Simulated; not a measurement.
Levels of theory for CaHI (P4/nmm)

All numbers come from an electronic-structure code. The values are computed, non-magnetic, and not measurements.

Structure: CaHI (started from an entry of an open crystallographic database) with hydrogen sites as listed, at its r2SCAN+rVV10 minimum. Space group P4/nmm (No. 129), tetragonal; a = 4.002 Å, c = 8.764 Å in the conventional setting, 23.40 Å³ an atom. Ca has 4 H at 2.34 Å and 4 I at 3.24 Å; H has 4 Ca at 2.34 Å and 4 I at 3.43 Å; I has 4 Ca at 3.24 Å and 4 H at 3.43 Å.

Relaxed lattice by functional, symmetry kept:

| functional | k mesh | a (Å) | c (Å) | volume (Å³/atom) |
| --- | --- | --- | --- | --- |
| PBE-D3(BJ) | 6×6×4 | 3.980 | 8.611 | 22.74 |
| r2SCAN+rVV10 | 6×6×4 | 4.002 | 8.764 | 23.40 |
| PBE-D4 | 6×6×4 | 3.988 | 8.711 | 23.09 |

Gaps on the r2SCAN+rVV10 cell, each the least over its mesh and the special points:

| level | k mesh | gap (eV) | kind | edges | least direct gap (eV) |
| --- | --- | --- | --- | --- | --- |
| LDA | 6×6×4 | 2.92 | indirect | Z → M | 3.22 |
| PBE | 6×6×4 | 3.16 | indirect | Z → M | 3.39 |
| PBE+SOC | 6×6×4 | 2.96 | indirect | Z → M | 3.19 |
| r2SCAN | 6×6×4 | 3.66 | indirect | Z → M | 3.89 |
| HSE06 | 4×4×2 | 4.11 | indirect | Z → M | 4.50 |
| DDH-PBE0 | 4×4×2 | 4.61 | indirect | Z → M | 4.99 |
| PBE0 | 4×4×2 | 4.81 | indirect | Z → M | 5.21 |
| Hartree-Fock | 4×4×2 | 10.26 | indirect | Z → M | 11.10 |

PBE: smearing of 0.02 eV; the others have fixed occupations.
Wave cutoffs: 420 eV, 500 eV (r2SCAN).

HSE06 gives an indirect gap of 4.11 eV, from Z to M; the least direct gap is 4.50 eV at Z. Spin-orbit coupling changes the PBE gap by -0.199 eV, to 2.96 eV.

r2SCAN covers 53 % of the step from PBE to HSE06. For gaps to 0.1 eV, spin-orbit coupling (up to 0.199 eV on PBE's least or direct gap) has to be included. All these functionals give a gap of the same kind, indirect.

Only the levels marked +SOC include spin-orbit coupling.

The meshes of the hybrids are coarse, so their gaps aren't converged to the digits shown.

Time and hardware: 12 timed runs behind this (inputs of 6 atoms) needed 4 s to 1.8 min of wall time each (median 48 s), on 2 threads of AMD EPYC 7R13 (Zen 3), plus one NVIDIA H100 GPU for 6 of the runs. Of these: LDA single point, 4 s on 2 threads; PBE band structure, 7.4 s on 2 threads; PBE-D4 relaxation, 19 s on 2 threads; PBE-D3(BJ) relaxation, 19 s on 2 threads; PBE0 single point, 74 s on one NVIDIA H100 GPU, with 2 threads; HSE06 single point, 76 s on one NVIDIA H100 GPU, with 2 threads. Each time covers all that its run computed. The hosts were shared, and the program was a development build.
